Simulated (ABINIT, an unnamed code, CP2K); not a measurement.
# The equilibrium volume of YTe

```yaml
crystal:
  lattice:
    - [0.00000, 3.04000, 3.04000]
    - [3.04000, 0.00000, 3.04000]
    - [3.04000, 3.04000, 0.00000]
  atoms:
    - { symbol: Te, position: [0.00000, 0.00000, 0.00000] }
    - { symbol: Y, position: [0.50000, 0.50000, 0.50000] }
```

| rung | level | program and potentials | cutoff (eV) | k mesh | smearing | task | core time | chip | equilibrium volume (Å³/atom) | notes |
| --- | --- | --- | --- | --- | --- | --- | --- | --- | --- | --- |
| LDA | LDA | ABINIT, JTH PAW LDA v2.0 | 435 | 6 × 6 × 6 | fermi-dirac 0.05 | relaxation of cell and atoms | - | AMD EPYC 9R45 Zen 5 | (a) | - |
| GGA | PBEsol | unnamed code, all-electron LAPW, scalar-relativistic | - | 8 × 8 × 8 | fermi-dirac 0.05 | equation of state | 55 s | AMD EPYC 7R13 Zen 3 | 28.12 | - |
| LDA | LDA | CP2K, GTH_POTENTIALS Te GTH-PADE-q6, Y GTH-PADE-q11; TZVP-MOLOPT-PBE-GTH basis | - | 8 × 8 × 8 | fermi-dirac 0.05 | equation of state | - | Arm Neoverse V2 | 27.33 | atomic basis |
| meta-GGA | r2SCAN | CP2K, POTENTIAL_UZH Te GTH-SCAN-q6, Y GTH-SCAN-q11; TZVP-MOLOPT-SCAN-GTH basis | - | 8 × 8 × 8 | fermi-dirac 0.026 | equation of state | - | Arm Neoverse V1 | 29.23 | atomic basis |

Times are single runs on shared hosts, so they are rough; meshes, cutoffs and the tasks' sizes weigh on the time. All rows: no spin polarisation. Smearing widths are in eV. For a metal such meshes aren't converged. Meshes differ between rows, which moves values too. Meshes are those of the run's cell of 2 atoms unless a note names another. Relaxations start from the cell shown or near it and stop with a little pressure left. Runs on faulty files, with rough fits or with known faults for this quantity aren't shown. PBE isn't shown for this crystal. No row holds spin-orbit coupling.

Problem. Estimate the value left out from the other rows.

Solution. (a) 27.39 Å³/atom.
